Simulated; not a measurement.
## Deforming Ti₃Ag

```
Ti Ag
1.0
     4.18700    0.00000    0.00000
     0.00000    4.18700    0.00000
     0.00000    0.00000    3.95000
Ti Ag
3 1
Direct
  0.00000 0.50000 0.50000
  0.50000 0.00000 0.50000
  0.50000 0.50000 0.00000
  0.00000 0.00000 0.00000
```

Atoms are numbered in the order listed.

The cell comes from COD entry 1509562, which wasn't checked; take it as a given geometry.

Spin polarisation is left out, and whether a magnetic state lies lower isn't shown here.

Computed with an electronic-structure code, DFT, LDA, all-electron LAPW, scalar-relativistic.

The runs use a Γ-centred 9×9×9 k mesh, Fermi–Dirac smearing of 0.08 eV, basis error target 0.5 meV/atom, no spin polarisation.

The unchanged cell is at -9.89 GPa.

In a metal, stresses and small energies carry noise from the k mesh.

x, y and z are the Cartesian axes of the cell as listed; fractional coordinates follow a strain, and an engineering shear is twice the off-diagonal strain component.

(1) With this change (equal xy, yz and zx engineering shear strains of -2 %), what becomes of the energy and stress?

With equal xy, yz and zx engineering shear strains of -1 %: energy change under 1 meV/atom; stress change (xx, yy, zz, yz, xz, xy) 0.02, 0.02, 0.03, 0.18, 0.18, 0.23 GPa, compression positive.

(2) With this change (equal xy, yz and zx engineering shear strains of +1 %), what becomes of the energy and stress?

With equal xy, yz and zx engineering shear strains of +2 %: energy change +1 meV/atom; stress change (xx, yy, zz, yz, xz, xy) 0.08, 0.08, 0.10, -0.44, -0.44, -0.51 GPa, compression positive.

## Answers

(1) Energy change under 1 meV/atom; stress change (xx, yy, zz, yz, xz, xy) 0.07, 0.07, 0.10, 0.39, 0.39, 0.47 GPa, compression positive.

(2) Energy change under 1 meV/atom; stress change (xx, yy, zz, yz, xz, xy) 0.02, 0.02, 0.03, -0.19, -0.19, -0.23 GPa, compression positive.

Time and hardware: 5 timed runs behind this (inputs of 4 atoms) took 2.5 to 3.1 min of wall time each (median 3 min), on one thread of Arm Neoverse V1 or Arm Neoverse V2. Launch command: `dft run input.yaml --threads 1 --pin off --max-ram 4096MiB --backend cpu --events-out ev --progress --plain --runs-dir out`. The hosts were shared with other jobs. The program was a development build.
